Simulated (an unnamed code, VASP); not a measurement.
## Fe: VASP beside the unnamed code

```
CELL_PARAMETERS angstrom
2.41537 0.00000 0.00000
1.20126 2.35867 0.00000
0.00726 -0.00016 4.27309
ATOMIC_POSITIONS crystal
Fe 0.86300 0.77052 0.75000
Fe 0.13700 0.22948 0.25000
```

Alike in both runs: task single point; functional PBE; k mesh 6 × 6 × 4; occupations gaussian, width 0.1 eV; collinear spin.

|  | VASP | unnamed code |
| --- | --- | --- |
| version | VASP 6.6.1 | unnamed code |
| potentials or method | VASP PAW PBE potentials, release 64 (Fe) | scalar-relativistic, plane waves, PAW |
| plane-wave cutoff (eV) | 520 | 420 |
| valence electrons in the cell | 16 | 32 |

```tsv
	VASP	unnamed code	unnamed code less VASP
gap on the k mesh at the Fermi level (eV)	none	none	-
pressure (GPa)	-2.7	-2.8	-0.08
largest component of the traceless stress (GPa)	1.23	1.22	-0.006
rms of the force components (eV/Å)	0.029	0.029	+0.0002
net moment per atom (μB)	2.56	2.54	-0.014
size of the moment on the site where the two differ most (μB)	2.55	2.56	+0.007
```

Site moments also hang on the region over which each program counts them. Atom by atom the forces differ by 0.001 eV/Å (rms over components). A gap of «none» marks a metal or a gap that the smearing closes. The two sets of potentials don't hold the same shells in valence.

Caveats: the k mesh is coarse (spacing up to 0.49 Å⁻¹), so the values aren't converged.

How long it took:

- unnamed code: 13 s of wall time on 1 thread (processor not recorded), started by `dft run input.yaml --threads 1 --pin off --max-ram 1331MiB --backend cpu --events-out ev --progress --plain --runs-dir out`.

Each time is that of a single run on a shared host, so it is rough. A time includes anything else that the run computed. The unnamed code was a development build. These times show the scale of the cost.
